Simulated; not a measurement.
Structure from Materials Project entry mp-1008625 (possibly hypothetical), not relaxed further.

An input for W2C and the output that it gave: DFT, r2SCAN, all-electron LAPW, scalar-relativistic.

```yaml
crystal:
  lattice:
    - [3.070045642, 0.0, 0.0]
    - [-1.535022821, 2.6587375167, 0.0]
    - [0.0, 0.0, 4.678428]
  atoms:
    - { symbol: W, position: [0.3333333333, 0.6666666667, 0.746331] }
    - { symbol: W, position: [0.6666666667, 0.3333333333, 0.253669] }
    - { symbol: C, position: [0.0, 0.0, 0.0] }
kpoints:
  mp_grid: { grid: [14, 14, 8] }
  band_path:
    path:
      - [0.0, 0.0, 0.0]
      - [0.5, 0.0, 0.0]
      - [0.3333333333, 0.3333333333, 0.0]
      - [0.0, 0.0, 0.0]
      - [0.0, 0.0, 0.5]
      - [0.5, 0.0, 0.5]
      - [0.3333333333, 0.3333333333, 0.5]
      - [0.0, 0.0, 0.5]
      - [0.5, 0.0, 0.5]
    npoints: 8
scf:
  occupations: { method: fermi_dirac, width: 0.05 }
hamiltonian:
  xc: r2scan
  pseudopotentials: { kind: all_electron, lapw: { basis_error: 0.001 } }
output:
  forces: true
  stress: true
  eigenvalues: true
  populations: true
  dos: { projected: true, de: 0.2, e_range: [-14, 8] }
```

Output:

```
W: projections on atomic orbitals take those of the free atom 1s2 2s2 2p6 3s2 3p6 3d10 4s2 4p6 4d10 4f14 5s2 5p6 5d4 6s2, of charge +0.00 (hamiltonian.pseudopotentials.projection_atoms)
C: projections on atomic orbitals take those of the free atom 1s2 2s2 2p2, of charge +0.00 (hamiltonian.pseudopotentials.projection_atoms)
LAPW: plane waves up to 9.689 Å⁻¹, error target 1.0e-3 eV per atom; small_component_spin mean_spin; C in spheres of 0.873 Å, 6 of its electrons in bands, Dirac shells []; W in spheres of 1.260 Å, 44 of its electrons in bands, Dirac shells []
Engine: dft
Pseudopotentials: kind: all_electron
Pseudopotential: W, LAPW, valence charge 44, Koelling and Harmon's equation, gaussian nucleus
Pseudopotential: C, LAPW, valence charge 6, Koelling and Harmon's equation, gaussian nucleus
Functional definition: r2SCAN
  parameter k0 = 0.174
  parameter k1 = 0.065
  parameter a1 = 4.9479
  exchange = r2scan_x(k0 = k0, k1 = k1, a1 = a1)
  correlation = r2scan_c
Crystal: 3 atoms, lattice volume = 38.187 Å³
Basis set: ecut = 357.6718786642654 eV, 579 PW (Γ), exchange–correlation at level 3
Bands: 57, of which v1, the nominal top of the filled ones, is band 47 counted from 1 (46 counted from 0)
Symmetry: 12 space group operations
Space group: P-3m1 (ITA 164), of the structure as read, at distance tolerance 3.4e-5 Å
k-points: 168 of 1568
Non-local potential: W, projectors of the file, none
Non-local potential: C, projectors of the file, none
Initial density: superposition of atomic densities (chi_scale 0.1, normalization cell, long waves kept (reshape's long-wave potential 0.01 eV rms))
Initial wavefunctions: plane waves of lowest kinetic energy (no species holds an atomic orbital)
Functional: x = r2scan, c = r2scan; τ floored in thin density (d = 2e-4 eV/Å³)
iter 1 solved again at ethr=5.09e-3 eV; its pass at ethr=1.00e-1 eV (dr2=4.78e0 eV) is discarded
SCF iter   1: F=—  HF=-879540.528974 eV  |F-HF|=—  |Δ(HF+E_count)|=         —  Δρ=9.29e-2  dr2=4.78e0  dr2_τ=4.96e0  ethr=5.09e-3  ⟨swp⟩=2.0  Hψ=58930  notcnv=0
preconditioner: auto → Kerker (q_TF=auto, 3.170 Å⁻¹)  [metal: Δε(μ)=0.003 eV  Ē_g=30.081 eV  σ=0.050 eV  W_gap=0.01  n_scr=22 (ndim 8)  ℏωp=45.0 eV  f_vac=0.000  D(μ)=1.71/eV (n_scr^D=22)]
SCF iter   2: F=—  HF=-879539.190242 eV  |F-HF|=—  |Δ(HF+E_count)|=    1.34e0  Δρ=3.34e-2  dr2=6.09e-1  dr2_τ=1.05e0  ethr=5.09e-3  ⟨swp⟩=2.9  Hψ=28728  notcnv=0
SCF iter   3: F=—  HF=-879539.207991 eV  |F-HF|=—  |Δ(HF+E_count)|=   1.77e-2  Δρ=2.21e-2  dr2=2.64e-1  dr2_τ=4.20e-1  ethr=6.48e-4  ⟨swp⟩=2.0  Hψ=29535  notcnv=0
SCF iter   4: F=—  HF=-879539.246468 eV  |F-HF|=—  |Δ(HF+E_count)|=         —  Δρ=7.64e-3  dr2=2.81e-2  dr2_τ=2.17e0  ethr=2.81e-4  ⟨swp⟩=2.8  Hψ=29716  notcnv=0
the basis was enlarged: its passes take 3.5 MiB over the memory plan, 1 of 1 planned eigensolver slots
iter 5 solved again at ethr=1.61e-6 eV; its pass at ethr=2.99e-5 eV (dr2=1.51e-3 eV) is discarded
SCF iter   5: F=—  HF=-879539.228956 eV  |F-HF|=—  |Δ(HF+E_count)|=   1.75e-2  Δρ=2.43e-3  dr2=1.51e-3  dr2_τ=3.91e-4  ethr=1.61e-6  ⟨swp⟩=2.0  Hψ=49612  notcnv=0
SCF iter   6: F=—  HF=-879539.230011 eV  |F-HF|=—  |Δ(HF+E_count)|=   1.05e-3  Δρ=8.58e-4  dr2=2.47e-4  dr2_τ=5.72e-5  ethr=1.61e-6  ⟨swp⟩=2.6  Hψ=28085  notcnv=0
SCF iter   7: F=—  HF=-879539.230066 eV  |F-HF|=—  |Δ(HF+E_count)|=   5.53e-5  Δρ=2.28e-4  dr2=2.53e-5  dr2_τ=1.01e-5  ethr=2.63e-7  ⟨swp⟩=3.0  Hψ=28404  notcnv=0
SCF iter   8: F=—  HF=-879539.230065 eV  |F-HF|=—  |Δ(HF+E_count)|=   1.02e-6  Δρ=7.58e-5  dr2=1.90e-6  dr2_τ=7.38e-7  ethr=2.69e-8  ⟨swp⟩=2.1  Hψ=27972  notcnv=0
SCF iter   9: F=—  HF=-879539.230066 eV  |F-HF|=—  |Δ(HF+E_count)|=   5.90e-7  Δρ=3.56e-5  dr2=4.60e-7  dr2_τ=2.10e-7  ethr=2.03e-9  ⟨swp⟩=3.0  Hψ=28679  notcnv=0
SCF iter  10: F=—  HF=-879539.230066 eV  |F-HF|=—  |Δ(HF+E_count)|=   4.16e-7  Δρ=1.38e-5  dr2=6.62e-8  dr2_τ=1.13e-7  ethr=4.89e-10  ⟨swp⟩=3.0  Hψ=29352  notcnv=0
SCF iter  11: F=-879539.230066 eV  HF=-879539.230066 eV  |F-HF|=6.40e-9  |Δ(HF+E_count)|=   4.96e-8  Δρ=3.86e-6  dr2=3.39e-9  dr2_τ=2.60e-8  ethr=7.04e-11  ⟨swp⟩=3.0  Hψ=29371  notcnv=0
SCF 1 converged in 11 iterations: F = -879539.230066 eV  dr2 = 3.39e-9
NSCF: frozen V_eff on 65 k-points
SCF converged after 11 iterations
Free energy (F): -879539.230066 eV
Harris-Foulkes:  -879539.230066 eV  (|F-HF|=6.40e-9)
Internal energy: -879539.218485 eV  (E = F + TS)
E sigma→0 (E₀):  -879539.224275 eV
Entropy (-TS):   -0.011581 eV (-3.860 meV/atom)
Fermi energy:    26.753234 eV
--- Per-component energies (eV) ---
  E_band       = -9612.533631
  E_kinetic    = 984773.378282
  E_xc         = -17915.165458
  E_electrostatic = -1846397.431309  (all electrons and nuclei)
  E_smearing   = -0.011581  (= −TS)
  E_closure    = 0.000000  (closes the sum)
  Σ components = -879539.230066   (vs F -879539.230066, Δ=0.00e0)
  Basis errors (estimates in eV, not in F): energy 5.4e-4 per atom: plane waves 4.9e-4 (2.7e-4 summed), levels above the bands 4.7e-106, relativity 1.0e-6, radial functions 4.5e-5, core shells 4.2e-7; eigenvalues (radial functions only) 7.3e-6; not estimated: angular momenta, meshes, grids; target (lapw.basis_error) 1.0e-3; muffin-tin radii C 0.873 Å, W 1.260 Å
--- Forces (eV/Å), atoms counted from 1 ---
  atom   1  W     -0.00000000    -0.00000000     0.06100667
  atom   2  W     -0.00000000     0.00000000    -0.06100667
  atom   3  C      0.00000000    -0.00000000     0.00000000
  max |Σ_I F_I| component: 9.25e-17 eV/Å
--- Stress (GPa, compression-positive) ---
       -6.167239       0.000000      -0.000000
        0.000000      -6.167239       0.000000
       -0.000000       0.000000      -6.356371
  P = ⅓ Tr σ = -6.2303 GPa (-62.303 kbar)
--- Band table (eV; the first three rows and the last of 168) ---
  k-point 0: bands = ["-399.6495", "-399.6495", "-399.6495", "-399.6495", "-399.6425", "-399.6425", "-244.1853", "-211.1863", "-211.1863", "-211.1863", "-211.1863", "-211.1791", "-211.1791", "-211.1738", "-211.1738", "-211.1738", "-211.1738", "-49.9925", "-49.9079", "-14.0782", "-13.4359", "-13.4359", "-13.2940", "-13.2940", "-13.1318", "-2.7990", "-2.7960", "-2.7842", "-2.7798", "-2.7798", "-2.7736", "-2.7736", "-2.7726", "-2.7726", "-2.7711", "-2.7690", "-2.7645", "-2.7566", "-2.7566", "11.2724", "17.9867", "21.0634", "21.0634", "22.4084", "25.2739", "25.3630", "25.3630", "25.6493", "25.6493", "27.3708", "27.3708", "28.4093", "33.8466", "34.4681", "34.4681", "37.7360", "40.8578"]
  k-point 1: bands = ["-399.6495", "-399.6495", "-399.6495", "-399.6495", "-399.6425", "-399.6425", "-244.1853", "-211.1863", "-211.1863", "-211.1863", "-211.1863", "-211.1791", "-211.1791", "-211.1738", "-211.1738", "-211.1738", "-211.1738", "-49.9893", "-49.9111", "-14.0444", "-13.4307", "-13.4307", "-13.2993", "-13.2993", "-13.1702", "-2.7993", "-2.7964", "-2.7831", "-2.7821", "-2.7821", "-2.7748", "-2.7748", "-2.7710", "-2.7699", "-2.7699", "-2.7691", "-2.7650", "-2.7558", "-2.7558", "11.3485", "17.8752", "21.0056", "21.0056", "22.4766", "25.0687", "25.2036", "25.2036", "25.8107", "25.8107", "27.6673", "27.6673", "28.7291", "33.2704", "34.0318", "34.0318", "38.2485", "40.3498"]
  k-point 2: bands = ["-399.6495", "-399.6495", "-399.6495", "-399.6495", "-399.6425", "-399.6425", "-244.1853", "-211.1863", "-211.1863", "-211.1863", "-211.1863", "-211.1791", "-211.1791", "-211.1738", "-211.1738", "-211.1738", "-211.1738", "-49.9802", "-49.9203", "-13.9472", "-13.4157", "-13.4157", "-13.3145", "-13.3145", "-13.2783", "-2.7997", "-2.7972", "-2.7847", "-2.7847", "-2.7803", "-2.7784", "-2.7784", "-2.7708", "-2.7693", "-2.7666", "-2.7648", "-2.7648", "-2.7545", "-2.7545", "11.5429", "17.5913", "20.8792", "20.8792", "22.6913", "24.6261", "24.8212", "24.8212", "26.4167", "26.4167", "28.2104", "28.2104", "29.4097", "32.2993", "33.0249", "33.0249", "38.3254", "40.6352"]
  k-point 167: bands = ["-399.6495", "-399.6495", "-399.6495", "-399.6495", "-399.6425", "-399.6425", "-244.1853", "-211.1863", "-211.1863", "-211.1863", "-211.1863", "-211.1791", "-211.1791", "-211.1738", "-211.1738", "-211.1738", "-211.1738", "-49.9157", "-49.9152", "-13.9219", "-13.9194", "-13.7311", "-13.7090", "-13.3052", "-13.3050", "-2.7920", "-2.7919", "-2.7802", "-2.7799", "-2.7767", "-2.7742", "-2.7729", "-2.7726", "-2.7718", "-2.7706", "-2.7687", "-2.7685", "-2.7643", "-2.7637", "13.3035", "18.8790", "19.2185", "20.7130", "23.5340", "23.7451", "23.8403", "26.1388", "27.2919", "27.6835", "30.0072", "30.4163", "32.2565", "33.0841", "33.6419", "34.0287", "38.9232", "38.9682"]
--- Löwdin populations: 3 sites ---
  site symbol       q [e]
     0      W     73.5329
     1      W     73.5329
     2      C      6.7297
  spilling = 0.001328 (of n_electrons = 154.000000)
```

The run behind this (3 atoms in its input) took 2.5 min (wall time) on one thread (processor not recorded). The program was a development build.
